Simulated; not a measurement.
# NbIr: pressure against volume scale

All results are calculated. Periodic Kohn-Sham DFT of a crystal at fixed atoms, scaled to volume_scale times the given cell; pressure positive in compression, energy less spherical unpolarised free atoms, largest_vzz the field gradient of largest size among the nuclei.

The cell before it is scaled or strained (space group P4/mmm, No. 123):
```
CELL_PARAMETERS angstrom
2.84800 0.00000 0.00000
0.00000 2.84800 0.00000
0.00000 0.00000 3.86300
ATOMIC_POSITIONS crystal
Nb 0.50000 0.50000 0.50000
Ir 0.00000 0.00000 0.00000
```

Settings of every row: method frozen-core PAW; functional PBE; relativity scalar; k mesh 14x14x11; filling fermi-dirac; smearing width 0.08 eV; wave cutoff 420 eV; paw set soft_2.

Atom start moment: 0 on all atoms.

Limits: field gradient without spin-orbit coupling on heavy atoms; no gap: field gradients move with the k mesh; no spin-orbit coupling on heavy atoms.

```csv
row,volume scale,V (Å³/atom),pressure (GPa),largest V_zz (1e21 V/m^2)
1,0.9405,14.734,?,?
2,0.96,15.04,19.625,8.121
3,0.97,15.197,16.152,7.614
4,0.98,15.353,12.859,7.126
5,1,15.667,6.776,6.21
6,1.02,15.98,1.308,5.387
7,1.03,16.137,-1.215,5.005
8,1.04,16.293,-3.605,4.644
9,1.06,16.607,-8.018,3.976
```

Question: what pressure should row 1 give?

Worked fit of pressure. Take u = (V_r/V)^(2/3) − 1 with V_r = 15.823 Å³ an atom, which is twice the finite (Eulerian) strain; such expansions in the strain, on which the Birch-Murnaghan equation of state is built, carry the rest volume and the bulk modulus. The shown rows have u = 0.03441, 0.02728, 0.02031, 0.00663, -0.00656, -0.01301, -0.01932, -0.03173. Least squares give pressure = 3.9747 + 414.662 × u + 1160.78 × u² GPa; a straight line predicts inner rows, each left out in turn, worse (root mean square 0.4 against 0.01 GPa). The rows lie off it by 0.007, 0.001, -0.016, 0.001, 0.004, 0.009, -0.002, -0.004 (root mean square 0.0073 GPa). The pressure vanishes at u = -0.0099, or V = 16.06 Å³ an atom, and there the bulk modulus at fixed shape and fractions is B = −V dP/dV = (2/3)(1 + u) dP/du = 259 GPa. Letting shape and atoms relax would as a rule lower it, by much in layered, chain or molecular crystals. The withheld row has u = 0.04869, so the fit gives 3.9747 + 414.662 × (0.04869) + 1160.78 × (0.04869)² = 26.916 GPa.

The calculation gave 26.954 GPa. The fit lies 0.038 GPa (0.11 % of the column's range) below it; its largest miss of a shown row is 0.016 GPa. This row lies beyond the range of the fit.

The other values of row 1: largest V_zz 9.171 1e21 V/m^2.

Time and hardware: 9 timed runs behind this (inputs of 2 atoms) took 6 to 17 s of wall time each (median 8.6 s), on one thread of Intel Xeon Platinum 8488C (Sapphire Rapids), where recorded. Launch command of the longest: `dft run input.yaml --threads 1 --pin off --max-ram 2048MiB --backend cpu --events-out ev --progress --plain --runs-dir out`. Some hosts were shared, so the times are rough. The program was a development build.
